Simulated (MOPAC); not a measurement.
# ZnGaAsSe at PM7: moving one setting at a time, part 2 of 2

Which settings matter? One reference run, then one change at a time; some changes are unwise on purpose.

MOPAC 23.2.5.

## Step 5: Change: method = PM6-ORG

run.mop reads:

```
PM6-ORG 1SCF GRADIENTS AUX(PRECISION=6) THREADS=1
crystal as a cluster of 3x3x1 conventional cells

Zn 2.001571 1 1.155607 1 -13.089467 1
Ga 2.001571 1 1.155607 1 -3.316735 1
As 2.001571 1 1.155607 1 -10.659906 1
Se 2.001571 1 1.155607 1 -0.842332 1
Zn 0.000000 1 4.622429 1 -13.089467 1
Ga -0.000000 1 4.622429 1 -3.316735 1
As 0.000000 1 4.622429 1 -10.659906 1
Se -0.000000 1 4.622429 1 -0.842332 1
Zn 0.000000 1 2.311215 1 -6.522770 1
Ga 0.000000 1 2.311215 1 -16.450128 1
As 0.000000 1 2.311215 1 -4.093210 1
Se 0.000000 1 2.311215 1 -13.975725 1
Zn 0.000000 1 0.000000 1 -19.656163 1
Ga 0.000000 1 0.000000 1 -9.883431 1
As -0.000000 1 0.000000 1 -17.226603 1
Se 0.000000 1 0.000000 1 -7.409029 1
Zn -2.001571 1 8.089251 1 -13.089467 1
Ga -2.001571 1 8.089251 1 -3.316735 1
As -2.001571 1 8.089251 1 -10.659906 1
Se -2.001571 1 8.089251 1 -0.842332 1
Zn -2.001571 1 5.778037 1 -6.522770 1
Ga -2.001571 1 5.778037 1 -16.450128 1
As -2.001571 1 5.778037 1 -4.093210 1
Se -2.001571 1 5.778037 1 -13.975725 1
Zn -2.001571 1 3.466822 1 -19.656163 1
Ga -2.001571 1 3.466822 1 -9.883431 1
As -2.001571 1 3.466822 1 -17.226603 1
Se -2.001571 1 3.466822 1 -7.409029 1
Zn -4.003141 1 9.244859 1 -6.522770 1
Ga -4.003141 1 9.244859 1 -16.450128 1
As -4.003141 1 9.244859 1 -4.093210 1
Se -4.003141 1 9.244859 1 -13.975725 1
Zn -4.003141 1 6.933644 1 -19.656163 1
Ga -4.003141 1 6.933644 1 -9.883431 1
As -4.003141 1 6.933644 1 -17.226603 1
Se -4.003141 1 6.933644 1 -7.409029 1
Zn 6.004712 1 1.155607 1 -13.089467 1
Ga 6.004712 1 1.155607 1 -3.316735 1
As 6.004712 1 1.155607 1 -10.659906 1
Se 6.004712 1 1.155607 1 -0.842332 1
Zn 4.003141 1 4.622429 1 -13.089467 1
Ga 4.003141 1 4.622429 1 -3.316735 1
As 4.003141 1 4.622429 1 -10.659906 1
Se 4.003141 1 4.622429 1 -0.842332 1
Zn 4.003141 1 2.311215 1 -6.522770 1
Ga 4.003141 1 2.311215 1 -16.450128 1
As 4.003141 1 2.311215 1 -4.093210 1
Se 4.003141 1 2.311215 1 -13.975725 1
Zn 4.003141 1 0.000000 1 -19.656163 1
Ga 4.003141 1 0.000000 1 -9.883431 1
As 4.003141 1 0.000000 1 -17.226603 1
Se 4.003141 1 0.000000 1 -7.409029 1
Zn 2.001571 1 8.089251 1 -13.089467 1
Ga 2.001571 1 8.089251 1 -3.316735 1
As 2.001571 1 8.089251 1 -10.659906 1
Se 2.001571 1 8.089251 1 -0.842332 1
Zn 2.001571 1 5.778037 1 -6.522770 1
Ga 2.001571 1 5.778037 1 -16.450128 1
As 2.001571 1 5.778037 1 -4.093210 1
Se 2.001571 1 5.778037 1 -13.975725 1
Zn 2.001571 1 3.466822 1 -19.656163 1
Ga 2.001571 1 3.466822 1 -9.883431 1
As 2.001571 1 3.466822 1 -17.226603 1
Se 2.001571 1 3.466822 1 -7.409029 1
Zn 0.000000 1 9.244859 1 -6.522770 1
Ga 0.000000 1 9.244859 1 -16.450128 1
As 0.000000 1 9.244859 1 -4.093210 1
Se 0.000000 1 9.244859 1 -13.975725 1
Zn 0.000000 1 6.933644 1 -19.656163 1
Ga -0.000000 1 6.933644 1 -9.883431 1
As 0.000000 1 6.933644 1 -17.226603 1
Se -0.000000 1 6.933644 1 -7.409029 1
Zn 10.007853 1 1.155607 1 -13.089467 1
Ga 10.007853 1 1.155607 1 -3.316735 1
As 10.007853 1 1.155607 1 -10.659906 1
Se 10.007853 1 1.155607 1 -0.842332 1
Zn 8.006282 1 4.622429 1 -13.089467 1
Ga 8.006282 1 4.622429 1 -3.316735 1
As 8.006282 1 4.622429 1 -10.659906 1
Se 8.006282 1 4.622429 1 -0.842332 1
Zn 8.006282 1 2.311215 1 -6.522770 1
Ga 8.006282 1 2.311215 1 -16.450128 1
As 8.006282 1 2.311215 1 -4.093210 1
Se 8.006282 1 2.311215 1 -13.975725 1
Zn 8.006282 1 0.000000 1 -19.656163 1
Ga 8.006282 1 0.000000 1 -9.883431 1
As 8.006282 1 0.000000 1 -17.226603 1
Se 8.006282 1 0.000000 1 -7.409029 1
Zn 6.004712 1 8.089251 1 -13.089467 1
Ga 6.004712 1 8.089251 1 -3.316735 1
As 6.004712 1 8.089251 1 -10.659906 1
Se 6.004712 1 8.089251 1 -0.842332 1
Zn 6.004712 1 5.778037 1 -6.522770 1
Ga 6.004712 1 5.778037 1 -16.450128 1
As 6.004712 1 5.778037 1 -4.093210 1
Se 6.004712 1 5.778037 1 -13.975725 1
Zn 6.004712 1 3.466822 1 -19.656163 1
Ga 6.004712 1 3.466822 1 -9.883431 1
As 6.004712 1 3.466822 1 -17.226603 1
Se 6.004712 1 3.466822 1 -7.409029 1
Zn 4.003141 1 9.244859 1 -6.522770 1
Ga 4.003141 1 9.244859 1 -16.450128 1
As 4.003141 1 9.244859 1 -4.093210 1
Se 4.003141 1 9.244859 1 -13.975725 1
Zn 4.003141 1 6.933644 1 -19.656163 1
Ga 4.003141 1 6.933644 1 -9.883431 1
As 4.003141 1 6.933644 1 -17.226603 1
Se 4.003141 1 6.933644 1 -7.409029 1
Tv -6.004712 1 10.400466 1 0.000000 1
Tv 12.009424 1 0.000000 1 0.000000 1
Tv 0.000000 1 0.000000 1 -19.700089 1
```

Started as:

```console
$ mopac run.mop
```

Standard output:

```text
[... start of the log left out ...]
    97        Zn          6.0047      3.4668    -19.6562
    98        Ga          6.0047      3.4668     -9.8834
    99        As          6.0047      3.4668    -17.2266
   100        Se          6.0047      3.4668     -7.4090
   101        Zn          4.0031      9.2449     -6.5228
   102        Ga          4.0031      9.2449    -16.4501
   103        As          4.0031      9.2449     -4.0932
   104        Se          4.0031      9.2449    -13.9757
   105        Zn          4.0031      6.9336    -19.6562
   106        Ga          4.0031      6.9336     -9.8834
   107        As          4.0031      6.9336    -17.2266
   108        Se          4.0031      6.9336     -7.4090

          DATA ARE NOT AVAILABLE FOR ELEMENT NO. 31
          DATA ARE NOT AVAILABLE FOR ELEMENT NO. 33

          Parameters for some elements are missing

           Empirical Formula: Zn27 Ga27 As27 Se27  =   108 atoms

 ******************************************************************************
 *                                                                            *
 *     Error and normal termination messages reported in this calculation     *
 *                                                                            *
 * Parameters for some elements are missing                                   *
 * JOB ENDED NORMALLY                                                         *
 *                                                                            *
 ******************************************************************************

 TOTAL JOB TIME:             0.01 SECONDS

 == MOPAC DONE ==
```

Wall time 0.04 s (1 thread of Arm Neoverse V2, shared host); peak memory 0.013 GiB.

The program refused the job: «Parameters for some elements are missing».

## Step 6: Change: CUTOFP = 10

Edit run.mop of step 5 so:

```diff
@@ -1,2 +1,2 @@
-PM6-ORG 1SCF GRADIENTS AUX(PRECISION=6) THREADS=1
+PM7 1SCF CUTOFP=10 GRADIENTS AUX(PRECISION=6) THREADS=1
 crystal as a cluster of 3x3x1 conventional cells
```

Started as:

```console
$ mopac run.mop
```

Standard output, shortened:

```text
[...]
           Empirical Formula: Zn27 Ga27 As27 Se27  =   108 atoms
[...]
     SCF FIELD WAS ACHIEVED
[...]
                                                       MOPAC v23.2.5 Linux
          FINAL HEAT OF FORMATION =       1643.22702 KCAL/MOL =    6875.26183 KJ/MOL
          H.o.F. per unit cell    =         60.86026 KCAL, for 27 unit cells, unit cell = Zn1 Ga1 As1 Se1
          GRADIENT NORM           =       2116.47417          =       203.65783 PER ATOM
          IONIZATION POTENTIAL    =          7.794519 EV
          HOMO LUMO ENERGIES (EV) =         -7.795 -5.029
          NO. OF FILLED LEVELS    =        216
          MOLECULAR WEIGHT        =       7802.9082         POINT GROUP:  C1
          VOLUME OF UNIT CELL     =       2460.612 CUBIC ANGSTROMS
          DENSITY                 =          5.266 GRAMS/CC
                              A   =         12.009 ANGSTROMS
                              B   =         12.009 ANGSTROMS
                              C   =         19.700 ANGSTROMS
[...]
              NET ATOMIC CHARGES AND DIPOLE CONTRIBUTIONS
  ATOM NO.   TYPE          CHARGE      No. of ELECS.   s-Pop       p-Pop       d-Pop
    1         Zn           0.764055        1.2359     0.94540     0.29055
    2         Ga           0.086851        2.9131     1.05941     1.85373
    3         As          -0.031942        5.0319     1.46696     3.41950     0.14548
    4         Se          -0.818873        6.8189     1.91356     4.90531
    5         Zn           0.764054        1.2359     0.94540     0.29055
    6         Ga           0.086801        2.9132     1.05941     1.85379
    7         As          -0.032017        5.0320     1.46687     3.41963     0.14551
    8         Se          -0.818927        6.8189     1.91356     4.90537
    9         Zn           0.764054        1.2359     0.94540     0.29055
   10         Ga           0.086727        2.9133     1.05940     1.85388
   11         As          -0.031949        5.0319     1.46692     3.41954     0.14549
   12         Se          -0.818890        6.8189     1.91356     4.90533
[...]
 * JOB ENDED NORMALLY *
[...]
```

Run time: 42 s. Hardware: 1 thread of Arm Neoverse V2, shared host; peak memory 0.068 GiB.

Against the reference run the gap moves by +0.14 eV and the energy by -20.4 meV/atom.

## Step 7: Change: ITRY = 3

Edit run.mop of step 6 so:

```diff
@@ -1,2 +1,2 @@
-PM7 1SCF CUTOFP=10 GRADIENTS AUX(PRECISION=6) THREADS=1
+PM7 1SCF ITRY=3 GRADIENTS AUX(PRECISION=6) THREADS=1
 crystal as a cluster of 3x3x1 conventional cells
```

Started as:

```console
$ mopac run.mop
```

Standard output:

```text
[... start of the log left out ...]
    98      Ga          6.00471200  *   3.46682200  *  -9.88343100  *
    99      As          6.00471200  *   3.46682200  * -17.22660300  *
   100      Se          6.00471200  *   3.46682200  *  -7.40902900  *
   101      Zn          4.00314100  *   9.24485900  *  -6.52277000  *
   102      Ga          4.00314100  *   9.24485900  * -16.45012800  *
   103      As          4.00314100  *   9.24485900  *  -4.09321000  *
   104      Se          4.00314100  *   9.24485900  * -13.97572500  *
   105      Zn          4.00314100  *   6.93364400  * -19.65616300  *
   106      Ga          4.00314100  *   6.93364400  *  -9.88343100  *
   107      As          4.00314100  *   6.93364400  * -17.22660300  *
   108      Se          4.00314100  *   6.93364400  *  -7.40902900  *
   109      Tv         -6.00471200  *  10.40046600  *   0.00000000  *
   110      Tv         12.00942400  *   0.00000000  *   0.00000000  *
   111      Tv          0.00000000  *   0.00000000  * -19.70008900  *

          THE SCF CALCULATION FAILED.

          UNABLE TO ACHIEVE SELF-CONSISTENCE

 ******************************************************************************
 *                                                                            *
 *     Error and normal termination messages reported in this calculation     *
 *                                                                            *
 * THE SCF CALCULATION FAILED.                                                *
 * UNABLE TO ACHIEVE SELF-CONSISTENCE                                         *
 * JOB ENDED NORMALLY                                                         *
 *                                                                            *
 ******************************************************************************

 TOTAL JOB TIME:             1.31 SECONDS

 == MOPAC DONE ==
```

Wall time 1.5 s (1 thread of Arm Neoverse V2, shared host); peak memory 0.07 GiB.

The run did not converge: «UNABLE TO ACHIEVE SELF-CONSISTENCE».

## Step 8: Change: cluster = 1x1x1

run.mop reads:

```
PM7 1SCF GRADIENTS AUX(PRECISION=6) THREADS=1
crystal as a cluster of 1x1x1 conventional cells

Zn 2.001571 1 1.155607 1 -13.089467 1
Ga 2.001571 1 1.155607 1 -3.316735 1
As 2.001571 1 1.155607 1 -10.659906 1
Se 2.001571 1 1.155607 1 -0.842332 1
Zn 0.000000 1 2.311215 1 -6.522770 1
Ga 0.000000 1 2.311215 1 -16.450128 1
As -0.000000 1 2.311215 1 -4.093210 1
Se 0.000000 1 2.311215 1 -13.975725 1
Zn 0.000000 1 0.000000 1 -19.656163 1
Ga 0.000000 1 0.000000 1 -9.883431 1
As -0.000000 1 0.000000 1 -17.226603 1
Se 0.000000 1 0.000000 1 -7.409029 1
Tv -2.001571 1 3.466822 1 0.000000 1
Tv 4.003141 1 0.000000 1 0.000000 1
Tv 0.000000 1 0.000000 1 -19.700089 1
```

Started as:

```console
$ mopac run.mop
```

Standard output:

```text
[... start of the log left out ...]
    10        Ga          0.0000      0.0000     -9.8834
    11        As         -0.0000      0.0000    -17.2266
    12        Se          0.0000      0.0000     -7.4090

 General Reference for PM7:
 "Optimization of Parameters for Semiempirical Methods VI: More Modifications to the
 NDDO Approximations and Re-optimization of Parameters", J. J. P. Stewart, J. Mol. Mod., 1:32, 19 (2013)

           Empirical Formula: Zn3 Ga3 As3 Se3  =    12 atoms

          Translation vector length 1:    4.003 Angstroms
          Translation vector length 2:    4.003 Angstroms
          Translation vector length 3:   19.700 Angstroms

          Distance between faces 2 and 3 is unreasonably small: 3.467 Angstroms, min: 4.000
          Distance between faces 1 and 3 is unreasonably small: 3.467 Angstroms, min: 4.000

          One or more translation vectors are unreasonably small
          To over-ride this safety check, add keyword 'GEO-OK'

 ******************************************************************************
 *                                                                            *
 *     Error and normal termination messages reported in this calculation     *
 *                                                                            *
 * One or more translation vectors are unreasonably small                     *
 * JOB ENDED NORMALLY                                                         *
 *                                                                            *
 ******************************************************************************

 TOTAL JOB TIME:             0.00 SECONDS

 == MOPAC DONE ==
```

Run time: 0.04 s. Hardware: 1 thread of Arm Neoverse V2, shared host; peak memory 0.013 GiB.

The program refused the job.

## Step 9: Results

What follows sums up all 2 parts.

| change | ends | gap (eV) | energy (meV/atom) | pressure (GPa) | time |
| --- | --- | --- | --- | --- | --- |
| none | converged | 2.62 | 0 | – | 54 s |
| method = AM1 | converged | +0.73 | – | – | 12 s |
| method = RM1 | refused | – | – | – | 0.04 s |
| method = PM6-ORG | refused | – | – | – | 0.04 s |
| CUTOFP = 10 | converged | +0.14 | -20.4 | – | 42 s |
| ITRY = 3 | not converged | – | – | – | 1.5 s |
| cluster = 1x1x1 | refused | – | – | – | 0.04 s |

The first row holds values, the others changes from it. Keys are the program's: temperature in eV (tblite) or K (CP2K), cutoffs in Ry, CUTOFP in Å. CUTOFP = 10 moves the energy by -20.4 meV/atom. 4 of the 6 changes gave no result. The changed runs test settings; they are no properties of the crystal.
